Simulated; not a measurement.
## CaTi4P6O24 — coordination and Ti-49 quadrupole coupling

Cell: a computed structure from the Materials Project (it need not be an observed phase), taken as it stands.

Space group R-3:H (No. 148); a = 8.5618, c = 22.1009 Å, γ = 120.00°.

| site | Wyckoff | site symmetry | x | y | z |
| --- | --- | --- | --- | --- | --- |
| Ca | 3a | -3. | 0.0000 | 0.0000 | 0.0000 |
| Ti2 | 6c | 3. | 0.0000 | 0.0000 | 0.6400 |
| Ti3 | 6c | 3. | 0.0000 | 0.0000 | 0.8516 |
| P | 18f | 1 | 0.0457 | 0.3844 | 0.4143 |
| O12 | 18f | 1 | 0.7900 | 0.8441 | 0.4073 |
| O18 | 18f | 1 | 0.1542 | 0.6631 | 0.5806 |
| O23 | 18f | 1 | 0.0033 | 0.8146 | 0.1933 |
| O29 | 18f | 1 | 0.1556 | 0.9474 | 0.6932 |

One atom of each set is listed; the run and its k-mesh use a cell of 35 atoms with edges of 8.87, 8.87, 8.87 Å.

All values are calculated (DFT, r2SCAN, plane waves and PAW, scalar-relativistic, 500 eV cutoff, Γ-centred 3×3×3 k-points, Fermi–Dirac smearing 0.02 eV), not measured.

Q(Ti-49) = 247.0 mb.

**Question.** Rank these Ti sites by |C_Q|, smallest first.
A. Ti2: 6 O at 1.93–1.99 Å
B. Ti3: 6 O at 1.88–2.05 Å

**Answer.** B (1.43 MHz, η = 0.00), A (6.89 MHz, η = 0.00).

An axis of threefold or higher order runs through Ti3 and Ti2, so V_zz lies along it and η is zero. Like point charges on the first shell alone (each adding as 1/d³) would put Ti3 above Ti2: the covalent part of each bond and the atoms beyond the first shell count as well.

At this cell the principal stresses reach 5 GPa in size with r2SCAN, which can matter for small gradients. The largest force is 0.3 eV/Å, so the atoms aren't at the calculated equilibrium and relaxing them would move these values.

The run behind this (35 atoms in its input) took 2.7 min of wall time on one thread of Arm Neoverse V1. The command was `dft run input.yaml --threads 1 --pin off --max-ram 2560MiB --backend cpu --events-out ev --progress --plain --runs-dir out`. The host was shared, so the time is rough. The program was a development build.
